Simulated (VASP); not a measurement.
Wanted: an ASE script for a VASP 6.6.1 run.

| Quantity | Value |
| --- | --- |
| Task | single point |
| Functional | PBE |
| Potentials or basis | VASP PAW PBE potentials, release 64 (Ni, Ti) |
| Cutoff | 500 eV |
| k mesh | 9 × 9 × 9 |
| Occupations | gaussian, width 0.02 eV |
| Spin | collinear spin, ferromagnetic start |
| Starting moments | [1.0, 1.0] μB |
| Further INCAR settings | ALGO = Normal; EDIFF = 1.00e-06; NBANDS = 18 |

The structure of TiNi lies in POSCAR:

```
TiNi
1.0
    2.9880661300      0.0000000000      0.0000000000
    0.0000000000      2.9880661300      0.0000000000
    0.0000000000      0.0000000000      2.9880661300
Ni Ti
1 1
Direct
    0.0000000000      0.0000000000      0.0000000000
    0.5000000000      0.5000000000      0.5000000000
```

The cell comes from a database or a generator and needn't be the stable form of this composition.

The input as run:

run.py

```python
from ase.calculators.vasp import Vasp
from ase.dft.bandgap import bandgap
from ase.io import read

atoms = read('POSCAR')
atoms.set_initial_magnetic_moments([1.0, 1.0])
calc = Vasp(
    directory='calc',
    xc='pbe',
    pp='PBE',
    setups='minimal',
    prec='Accurate',
    encut=500,
    ediff=1e-06,
    ismear=0,
    sigma=0.02,
    lreal=False,
    lasph=True,
    nelm=120,
    algo='Normal',
    isif=2,
    lwave=False,
    lcharg=True,
    ispin=2,
    lorbit=11,
    lmaxmix=4,
    lelf=True,
    lvhar=True,
    kpts=[9, 9, 9],
    gamma=True,
    nbands=18,
)
atoms.calc = calc

print('energy (eV):', atoms.get_potential_energy())
print('free energy (eV):', atoms.get_potential_energy(force_consistent=True))
print('forces (eV/A):')
print(atoms.get_forces())
print('stress (eV/A^3, Voigt):', atoms.get_stress())
print('Fermi level (eV):', calc.get_fermi_level())
print('moment (muB):', atoms.get_magnetic_moment())
print('site moments (muB):', atoms.get_magnetic_moments())
gap, top, bottom = bandgap(calc)
print('band gap (eV):', gap, 'from (spin, k, band)', top, 'to', bottom)
```

Potentials or basis: VASP PAW PBE potentials, release 64 (Ni, Ti).

The run is started by

```bash
$ python run.py
```

Results of the run:

* Pressure: 2.7 GPa
* Band gap on the k mesh: none (metal or under the smearing width)
* Net moment: 0.35 μB per cell
* Site moments: Ni +0.14; Ti +0.20 μB
* Valence electrons inside the program's atomic spheres: Ni 9.36; Ti 3.66

It took 22 s on 1 thread of Intel(R) Xeon(R) 6975P-C (Granite Rapids), with other jobs on the host, peak memory 0.15 GiB.
